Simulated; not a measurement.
# TiO2: uniaxial strain along a

How does TiO2 answer uniaxial strain along a between -4.5 and +4.5 %? At each strain the lengths of b and c and the atoms relax, the angles are held, within the symmetry that is left.

Program: an electronic-structure code. Level of theory: DFT PBE+U, scalar-relativistic, plane waves, PAW. These are calculated values, not measurements.

## (1) The structure to begin with

The structure is tetragonal, space group I4_1/amd (No. 141). Conventional cell: a = 3.783 Å, b = 3.783 Å, c = 9.615 Å, α = 90.00°, β = 90.00°, γ = 90.00°. Around Ti (site symmetry -4m2) lie 6 O at 1.94 to 1.99 Å. Around O (site symmetry 2mm) lie 3 Ti at 1.94 to 1.99 Å.

Structure file:

```
Ti O
1.0
    -1.89127    1.89127    4.80751
     1.89127   -1.89127    4.80751
     1.89127    1.89127   -4.80751
Ti O
2 4
Direct
  0.00000 0.00000 0.00000
  0.75000 0.25000 0.50000
  0.95715 0.45715 0.50000
  0.20715 0.20715 0.00000
  0.54285 0.04285 0.50000
  0.79285 0.79285 0.00000
```

The structure comes from the Materials Project (structure only).

(A quick probe on a coarse mesh, which set the mesh and smearing, is not shown.)

## (3) Relaxing cell and atoms

The input, input.yaml:

```yaml
crystal:
  lattice:
    - [-1.89126984, 1.89126984, 4.8075107874]
    - [1.89126984, -1.89126984, 4.8075107874]
    - [1.89126984, 1.89126984, -4.8075107874]
  atoms:
    - { symbol: Ti, position: [0.0, 0.0, 0.0] }
    - { symbol: Ti, position: [0.75, 0.25, 0.5] }
    - { symbol: O, position: [0.95715212, 0.45715212, 0.5] }
    - { symbol: O, position: [0.20715212, 0.20715212, 0.0] }
    - { symbol: O, position: [0.54284788, 0.04284788, 0.5] }
    - { symbol: O, position: [0.79284788, 0.79284788, 0.0] }
basis:
  ecutwfc: 420
kpoints:
  mp_grid: { grid: [8, 8, 8] }
hamiltonian:
  xc: pbe
  hubbard: { sites: [{ species: Ti, l: d, u_eff: 4.0 }] }
scf:
  occupations: { method: gaussian, width: 0.02 }
output:
  forces: true
  stress: true
  eigenvalues: true
relax:
  adjacent_minimum: "off"
  f_tol: 0.005
  max_steps: 80
  cell: { stress_tol: 0.05 }
```

On the command line:

```console
$ dft run input.yaml --threads 1 --pin off --max-ram 2560MiB --backend cpu --events-out ev --progress --plain --runs-dir out
```

The session goes on with these runs: the unstrained reference; seeking the band edges; strain -1.5 %; band edges over the zone at -1.5 %; strain +1.5 %; band edges over the zone at +1.5 %; strain -3.0 %; the gap over the whole zone at -3.0 %; strain +3.0 %; band edges over the zone at +3.0 %; the cell strained by -4.5 %; At +4.5 %.

What does the calculation give? Wanted: relaxed cell; volume; (1/V) d²E/dε² at zero strain, cubic fit; strain of the free axis b per applied strain; gap shift, negative and positive side.

As calculated:

```
                                    quantity                                                                      value
                 relaxed cell (conventional)  a = 3.818 Å, b = 3.818 Å, c = 9.775 Å, α = 90.00°, β = 90.00°, γ = 90.00°
                        space group (0.01 Å)                                                         I4_1/amd (No. 141)
                                      volume                                                              11.87 Å³/atom
                         largest energy cost                                                     7.9 meV/atom at -3.0 %
     (1/V) d²E/dε² at zero strain, cubic fit                                                                    229 GPa
strain of the free axis b per applied strain                                                                      -0.20
       gap shift, negative and positive side                                                         -37, -25 meV per %
```

In words: The relaxed volume is 3.6 % larger than at the start. A measured lattice constant a of TiO2 is 3.7842 Å (a printed reference work, textbook); the calculated 3.818 Å misses it by +0.9 %. A measured lattice constant c of TiO2 is 9.5146 Å (a printed reference work, textbook); the calculated 9.775 Å misses it by +2.7 %. That is the cell relaxed with PBE+U, without thermal expansion or zero-point motion. From the curvature follows Young's modulus along a, angles held: 229 GPa. Compression by 3 % costs 7.9 meV/atom and stretching 7.4. The free axis b moves against the applied strain (factor -0.20). The gap runs from 2.74 eV at -3.0 % through 2.62 to 2.56 eV at +3.0 %.

**Sources of the measured values.**

**Q: What are the cell and the bond lengths?**

A: Anatase is tetragonal, space group I4₁/amd, with compiled cell edges a = 3.7842 Å and c = 9.5146 Å [6]. A compiled EXAFS result, taken at the Ti K edge, puts the six nearest oxygens at an average of 1.97 Å from titanium [7]; the shell in fact consists of four shorter and two slightly longer bonds. The handbook density of 3.84 g/cm³ [8] is a little over 1% below what this cell implies for stoichiometric TiO₂. The density therefore suits a rough check only.

**Q: Where does direct optical absorption set in?**

A: Ellipsometry at 20 K on an undoped single crystal shows a sharp peak at 3.79 eV for light polarized perpendicular to c, with an Urbach tail below it, and a broader feature at 4.61 eV [5]. For light polarized along c the peak is at 4.13 eV [5]. The 3.79 and 4.13 eV peaks stay in place in a crystal n-doped to 2 × 10¹⁹ cm⁻³ [5]. The source reports strongly bound excitons in anatase [5], so the 3.79 eV peak is not the direct quasiparticle gap, which lies higher by roughly 0.2 eV. The smallest gap is indirect and lies below the peak.

**Q: Where are the Raman lines?**

A: In a commercial powder with crystallites of about 200 nm, excited at 514.5 nm, the Eg modes are at 143.0 (at 298 K), 197.8 and 638.4 cm⁻¹, and the lower B1g mode is at 394.8 cm⁻¹, all at room temperature and within ±0.6 cm⁻¹ [2]. A single position, 516.1 cm⁻¹, is given for both A1g and the upper B1g mode [2], so it cannot test the splitting between them.

**Q: How do the infrared modes respond to strain?**

A: Single-crystal values quoted from earlier work put the two transverse Eu modes at 262.0 and 435 cm⁻¹, and the A2u mode at 367 cm⁻¹ [9]. Epitaxial films on (110) NdGaO₃, stretched in the plane and compressed along c, have lower Eu frequencies at room temperature. In a 20 nm film strained by 1.67% along a and 1.44% along b, the lower mode is at 242.7 or 244.6 cm⁻¹, depending on polarization, and the upper one at 425.8 or 424.9 cm⁻¹ [9]. In films of 80 and 100 nm, with strains of 0.8% or less, the lower mode lies between 252.8 and 257.3 cm⁻¹ [9]. The source regards the shifts in these two films as equal within error, and argues from the small Eu shifts that a dramatic softening of the A2u mode is unlikely [9].

**Q: What is its thermochemistry at room temperature?**

A: Compiled values give an enthalpy of formation from the elements of −224.6 kcal/mol at 298.15 K [1], a standard entropy of 49.9 J/(mol K) at 298 K [3] and a heat capacity Cp of 55.3 J/(mol K) at 298.15 K [4]. The enthalpy is too coarse a test for the energy difference between anatase and rutile, which is only a few kJ/mol.

Sources

[1] a printed reference work, on thermochemical properties of inorganic elements and compounds
[2] "Contactless Temperature Sensing at the Microscale Based on Titanium Dioxide Raman Thermometry" (2021, doi:10.3390/bios11040102)
[3] a printed reference work, on thermochemistry of titanium hydride, halides, oxides, carbide, nitride
[4] a printed reference work, on heat capacities of inorganic compounds
[5] "Strongly bound excitons in anatase TiO2 single crystals and nanoparticles" (2016, arXiv:1601.01244)
[6] a printed reference work, on octahedral connectivity and titanium dioxide polymorph structures
[7] a printed reference work, on structure of silica sonogels and aerogels
[8] a printed reference work, on physical properties and thermochemistry of common oxides
[9] "No clear evidence of ferroelectric order in tensile-strained anatase-TiO2 thin films grown on (110) NdGaO3 substrates" (2016, arXiv:1602.02571)

A printed reference work, textbook reports, for a bulk crystal of TiO2: lattice constant a 3.7842 Å; lattice constant c 9.5146 Å.

Time and hardware: 12 of the runs behind this (inputs of 12 atoms; 2 unconverged or failed) lasted 24 s to 4.7 min of wall time each (median 2.3 min), on one thread of Arm Neoverse V2. Of these: PBE+U single point, 24 s; PBE+U cell relaxation (4 runs), 3.8 to 4.7 min each. This isn't a like-for-like benchmark. The hosts were shared, and the program was a development build.
